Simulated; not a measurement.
## Y₂In: strain energy, fitted

Y₂In, P6_3/mmc, a = 5.391 Å, c = 6.778 Å. The structure is a COD entry; whether it is the stable form wasn't checked. The program: r2SCAN, PAW, 500 eV, Γ-centred 12×12×6 mesh on 6 atoms, Gaussian smearing 0.10 eV; no spin polarisation. Series: equal strain along all axes, cell held, atoms fixed by symmetry; x is the strain in per cent. y is the free energy over the unstrained cell, V0 = 28.435 Å³/atom.

| x (%) | y (meV/atom) |
| --- | --- |
| -4.5 | 104.53 |
| -3.0 | 44.53 |
| -1.5 | 10.67 |
| 0.0 | 0.00 |
| 1.5 | 9.89 |
| 3.0 | ? |
| 4.5 | 81.53 |

Problem. Fit y = c2 x² + c3 x³ to the other rows, turn c2 into a modulus, and predict the missing energy.

Solution. Least squares on the rows shown. y = 4.5917 x² − 0.12587 x³. In eV per unit strain² c2 is 45.92; the stiffness is B for this strain (E = 9/2 B V0 ε², shape held): 2 × 45.92 × 160.2 / (9 × 28.435) = 57 GPa. At x = 3.0 the fit asked for gives 37.93 meV/atom. The run gave 37.83 meV/atom, so the fit is 0.10 meV/atom too high, within the rms miss on the fitted rows (0.10 meV/atom).

Cost: 7 runs of about 6.6 core-minutes in all, on Arm Neoverse V2 (shared hosts).